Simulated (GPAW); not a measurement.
Crystal: Ta2N.

```
Ta N
1.0
     3.11286    0.00000    0.00000
    -1.55643    2.69582    0.00000
     0.00000    0.00000    4.86984
Ta N
2 1
Direct
  0.33333 0.66667 0.25471
  0.66667 0.33333 0.74529
  0.00000 0.00000 0.00000
```

The cell comes from a database or a generator and needn't be the stable form of this composition.

* Program: GPAW 26.7.0
* Task: relaxation of cell and atoms
* Functional: PBEsol
* Dispersion: D4
* Potentials or basis: PAW data sets generated in the run's folder for this functional
* Cutoff: 800 eV
* Basis: pw
* k mesh: 7 × 7 × 4
* Occupations: fermi-dirac, width 0.05 eV
* Spin: no spin polarisation

At the start: pressure -10.9 GPa; volume 13.62 Å³/atom.

Q: Where does the relaxation end?

A: Over 7 steps the energy falls by 18.1 meV/atom and the volume is 13.11 Å³/atom (-3.8 %); space group P-3m1 (No. 164, to 0.05 Å).

Step by step:
```tsv
step	energy change (eV)	largest force (eV/Å)	pressure (GPa)	volume (Å³)
1	0.0000	0.2964	-10.95	40.87
2	-0.0320	0.1407	-7.20	40.33
3	-0.0528	0.1409	0.17	39.36
4	-0.0535	0.0864	-0.10	39.38
5	-0.0542	0.0164	-0.06	39.35
6	-0.0542	0.0182	0.03	39.34
7	-0.0544	0.0121	0.15	39.32
```

Final structure:
```
CELL_PARAMETERS angstrom
3.07995 0.00000 0.00000
-1.53998 2.66732 0.00000
0.00000 0.00000 4.78662
ATOMIC_POSITIONS crystal
Ta 0.33333 0.66667 0.25383
Ta 0.66667 0.33333 0.74617
N 0.00000 0.00000 0.00000
```

Caveat: the real-space grid changes only in steps as the cell moves; pairwise dispersion overbinds metals, which lowers pressure and volume.

Run time: the PBEsol+D4 cell relaxation behind this (3 atoms in its input) took 4.4 min of wall time on one thread of Arm Neoverse V2. The host was shared with other jobs, which can slow a run.
